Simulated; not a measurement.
Crystal: LaN.

```
La N
1.0
     4.45848    0.00000    0.00000
     0.00000    4.45848    0.00000
     0.00000    0.00000    3.75611
La N
2 2
Direct
  0.00000 0.50000 0.73851
  0.50000 0.00000 0.26149
  0.00000 0.00000 0.00000
  0.50000 0.50000 0.00000
```

The cell comes from a database or a generator and needn't be the stable form of this composition.

* Program: an electronic-structure code
* Task: relaxation of cell and atoms
* Functional: PBEsol
* Potentials or basis: built-in PAW
* Cutoff: 420 eV (not typed: the program's choice for these potentials)
* k mesh: 6 × 6 × 7
* Occupations: fermi-dirac, width 0.05 eV
* Spin: no spin polarisation

At the start: volume 18.67 Å³/atom.

**Question.** How do energy, volume and symmetry change on relaxing?

**Answer.** It ends after 9 steps and the volume is 17.40 Å³/atom (-6.8 %); space group P4/nmm (No. 129, to 0.05 Å).

The path:
```tsv
step	energy change (eV)	largest force (eV/Å)	volume (Å³)
1	0.0000	0.1450	74.66
2	-0.0183	0.2342	66.46
3	-0.0607	0.0211	70.38
4	-0.0625	0.0113	69.86
5	-0.0625	0.0101	69.84
6	-0.0626	0.0001	69.78
7	-0.0572	0.0002	69.78
8	-0.0576	0.0004	69.62
9	-0.0572	0.0004	69.62
```

Final structure:
```
CELL_PARAMETERS angstrom
4.38965 0.00000 0.00000
0.00000 4.38965 0.00000
0.00000 0.00000 3.61291
ATOMIC_POSITIONS crystal
La 0.00000 0.50000 0.72245
La 0.50000 0.00000 0.27755
N 0.00000 0.00000 0.00000
N 0.50000 0.50000 0.00000
```

Caveat: the plane-wave basis is chosen anew once the cell has moved, so the energies of steps on either side of that aren't comparable; the PAW data sets come from PBE, with cores solved anew for the run's functional, which leaves a small shift of forces and pressure.

Cost: the PBEsol cell relaxation behind this (4 atoms in its input) took 23 s of wall time on 2 threads of Arm Neoverse V1, with a peak memory of 0.38 GiB. Launch command: `dft run input.yaml --threads 2 --pin off --max-ram 5632MiB --backend cpu --events-out ev --progress --plain --runs-dir out`. The host was shared, so the time is rough. The program was a development build.
